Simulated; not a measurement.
# Two inputs for H₈PtO₆

Cell: a Materials Project structure (computed, not necessarily an observed phase), atoms as given.

```xyz
30
Lattice="5.5729 0.0000 0.0000 0.6836 5.5363 0.0000 0.3694 0.2165 7.3246" Properties=species:S:1:pos:R:3 pbc="T T T"
H     4.2865    5.3066    6.0495
H     1.0933    2.1807    4.7467
H     5.2647    1.5254    5.4499
H     2.2199    0.7447    1.0648
H     3.5485    4.7484    1.1174
H     1.3117    4.2057    1.7904
H     1.3394    2.7218    2.4795
H     3.4317    3.0135    0.0462
H     2.8676    2.6634    3.7400
H     2.7863    1.5386    6.6033
H     4.8502    3.4985    4.5441
H     4.9909    3.6176    2.9788
H     1.6731    4.7644    5.8406
H     1.1050    5.5233    3.8008
H     5.4532    0.2403    0.1490
H     4.8220    0.9224    2.0979
Pt    2.9345    0.1933    3.6371
Pt    0.3477    2.7231    0.0005
O     3.5817    0.6033    5.4951
O     5.8625    2.3432    5.4154
O     2.9726    5.3883    1.6904
O     0.7497    3.3801    1.9002
O     4.1420    3.7123    0.0051
O     2.1099    2.0367    3.6037
O     2.1557    1.8026    0.1247
O     4.3425    3.7862    3.7255
O     1.6222    4.6785    6.8430
O     1.8301    4.9546    4.2264
O     4.9656    1.0317    0.5680
O     4.7656    0.8901    3.1211
```

Atoms are numbered from 1 in the order listed; like atoms form one site, named after its first atom.

Reference run. Level of theory: DFT, PBE, plane waves and PAW, scalar-relativistic, 420 eV cutoff, Γ-centred 4×4×3 k-points, Fermi–Dirac smearing 0.02 eV.

Problem. The input is changed as follows: `scf.mixing.algorithm`: not typed → broyden; `scf.mixing.beta`: not typed → 0.5; `scf.initial_density.chi_scale`: not typed → 0.1. What happens to V_zz (10²¹ V/m²) and η?

Solution. 

```csv
site,atom,V_zz reference,η reference,V_zz changed,η changed
H14,14,2.45,0.13,2.45,0.13
H16,16,2.13,0.13,2.13,0.13
Pt17,17,-27.9,0.81,-27.9,0.81
Pt18,18,37.5,0.40,37.5,0.40
O19,19,-13.85,0.70,-13.85,0.70
O20,20,-11.66,0.15,-11.66,0.15
O23,23,-11.94,0.69,-11.94,0.69
O24,24,-11.36,0.61,-11.36,0.61
O25,25,-10.63,0.77,-10.63,0.77
O27,27,-13.35,0.70,-13.35,0.70
O28,28,-12.53,0.71,-12.53,0.71
O30,30,-12.00,0.88,-12.00,0.88
```

All printed values agree. The table leaves out 18 of the 30 sites, with |V_zz| up to 12.50; their tensors move by 0.01 at most along any direction. Mixing, solver and start steer the path to self-consistency, not the state that is reached here. SCF iterations: 9 and 12.

On the reference run: The largest force is 0.3 eV/Å, so the atoms aren't at the calculated equilibrium and relaxing them would move these values. Spin–orbit coupling is left out, which by the program's warning shifts gradients at and beside heavy atoms such as Pt by some per cent, and by up to a factor of two. The lattice is static: at room temperature water may turn and average the couplings of its hydrogen.

Timing: of two timed runs behind this (inputs of 30 atoms), the shorter took 37 s of wall time and the longer 42 s, on one thread of Intel Xeon 6975P-C (Granite Rapids). Launch command: `dft run input.yaml --threads 1 --pin off --max-ram 2560MiB --backend cpu --events-out ev --progress --plain --runs-dir out`. The hosts were shared, and the program was a development build.
